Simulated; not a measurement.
**PBE, HSE06, PBE0 against experiment: the band gap of 6 crystals**

Computed band gap (eV) beside measured values. Gaps hold for the cell as given (a database cell, not always the measured one). They are the smaller of the mesh's gap and, where one was run, the band path's. † marks indirect gaps read on the mesh alone; where an edge lies between its points they come out too high, by up to a few tenths of an eV. Brackets give the space group and the cell's volume in Å³ per atom. Spin polarisation and spin-orbit coupling are off unless named.

- PBE: unnamed code (all-electron LAPW, scalar-relativistic); k meshes of 512 to 1331 points
- HSE06: unnamed code (PAW datasets made for the crystal); cutoffs 200 to 600 eV; k meshes of 216 to 1000 points
- PBE0: unnamed code (PAW datasets made for the crystal); cutoffs 200 to 600 eV; k meshes of 216 to 1000 points

```csv
crystal,measured,T (K),source,PBE,HSE06,PBE0
SiC (F-43m; 10.35),2.4,-,[1],?,2.23†,2.95†
Si (Fd-3m; 20.16),1.1,-,[2],?,1.30†,1.95†
C (Fd-3m; 5.67),5.5,-,[3],4.18†,5.32†,6.07†
GaP (F-43m; 20.24),2.34,10,[4],1.64†,2.29†,2.96†
MgO (Fm-3m; 9.22),7.83,-,[5],?,6.61,7.36
BAs (F-43m; 13.63),2.02,300,[6],1.19†,1.94†,2.61†
```

Measured values as reported or quoted in: [1] pmc:7200658, doi:10.1038/s41598-020-64415-4. [2] arxiv:1111.5263. [3] arxiv:1902.02958. [4] arxiv:1810.01194. [5] arxiv:0908.1581. [6] arxiv:1911.04914. A dash under T means that the source gives none. Most values rest on one paper, and a large miss can be the paper's sample or method. Measured gaps of wide-gap crystals can be optical edges, which lie under the fundamental gap.

Question: What would PBE give where the table is open?

Answer: SiC 1.36†; Si 0.63†; MgO 4.86 eV. Over all rows, as printed, its mean signed error is -1.22 eV and its mean absolute error 1.22 eV. Semilocal Kohn-Sham gaps usually fall short of quasiparticle gaps. The runs are for a static lattice, while the measurements hold temperature and zero-point motion. No column holds spin-orbit coupling, which bears on the band edges of BAs. Exact exchange on meshes of this size isn't fully converged. Columns can differ in potentials, basis sets, cutoffs, meshes, task and smearing within a row, which adds scatter of its own. Where several set-ups ran one level, the entry is one near their median; a run lay far from it for MgO, BAs.

Wall-clock times with 2 atoms in the input: PBE band structure, 6.3 s; PBE single point (4 runs), 3 to 20 s each; PBE elastic-constant run, 23 s; PBE0 single point (6 runs), 18 s to 23 min each; HSE06 single point (6 runs), 18 s to 23 min each. They ran on one thread of various AMD EPYC, Arm Neoverse and Intel Xeon processors. Launch command of the longest: `dft run input.yaml --threads 1 --pin off --max-ram 3072MiB --backend cpu --events-out ev --progress --plain --runs-dir out`. Each time covers all that its run computed. The hosts were shared, and the program was a development build.
